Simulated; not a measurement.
# Field gradients of Ba3V2O8 from run to run

Cell of run 1: an entry of the Crystallography Open Database (COD), atoms as given.

Space group R-3m:H (No. 166); a = 5.7733, c = 21.3390 Å, γ = 120.00°.

| site | Wyckoff | site symmetry | x | y | z |
| --- | --- | --- | --- | --- | --- |
| Ba1 | 3a | -3m | 0.0000 | 0.0000 | 0.0000 |
| Ba2 | 6c | 3m | 0.0000 | 0.0000 | 0.7949 |
| V | 6c | 3m | 0.0000 | 0.0000 | 0.4073 |
| O6 | 18h | .m | 0.3233 | 0.1616 | 0.4345 |
| O12 | 6c | 3m | 0.0000 | 0.0000 | 0.3282 |

One atom of each set is listed; the run and its k-mesh use a cell of 13 atoms with edges of 7.86, 7.86, 7.86 Å.

Relaxed positions (PBE, cell held):

Ba1 (0.0000, 0.0000, 0.0000)
Ba2 (0.0000, 0.0000, 0.7947)
V (0.0000, 0.0000, 0.4070)
O6 (0.3244, 0.1622, 0.4344)
O12 (0.0000, 0.0000, 0.3271)

All runs are DFT with the program (plane waves and PAW, scalar-relativistic unless spin–orbit coupling is named, Γ-centred meshes, Fermi–Dirac smearing where given) in this cell.

Run 1: PBE, atoms as given; 420 eV, 5×5×5 k-points, smearing 0.02 eV.
Run 2: PBE, atoms relaxed; 420 eV, 5×5×5 k-points, smearing 0.02 eV.
Run 3: r2SCAN, at the relaxed atoms; 500 eV, 5×5×5 k-points, smearing 0.02 eV.

| run | Ba1 V_zz (η) | Ba2 V_zz (η) | O6 V_zz (η) | O12 V_zz (η) |
| --- | --- | --- | --- | --- |
| 1 | -20.2 (0.00) | -9.44 (0.00) | -1.81 (0.06) | 0.42 (0.00) |
| 2 | ? | ? | ? | ? |
| 3 | -21.1 (0.00) | -10.46 (0.00) | -1.86 (0.37) | 0.74 (0.00) |

V_zz in 10²¹ V/m²; 4 of the 5 sets of like atoms are followed.

(1) Estimate the row of run 2.

Results:

(1) Ba1: -20.3 (0.00); Ba2: -10.18 (0.00); O6: -1.74 (0.15); O12: 0.59 (0.00). It lies nearest to run 1, from whose tensors on these sites it differs by 0.74 at most (largest principal value of the difference, on Ba2). Taken one at a time, the functional (r2SCAN with its higher cutoff) moves the tensors on these sites by up to 0.79 (largest principal value of the change, on Ba1), the positions of the atoms (as given or relaxed) by 0.74 (Ba2).

Without spin–orbit coupling (the program notes it for Ba) the gradients can shift by some per cent, and by up to a factor of two, as the program warns. In runs 1, 3 the atoms aren't at the calculated equilibrium (largest force 0.65, 0.40 eV/Å).

Cost: 3 timed runs behind this (inputs of 13 atoms) took 13 to 51 s of wall time each, on one thread of Intel Xeon 6975P-C (Granite Rapids). Launch command: `dft run input.yaml --threads 1 --pin off --max-ram 2560MiB --backend cpu --events-out ev --progress --plain --runs-dir out`. The hosts were shared with other jobs. The program was a development build.
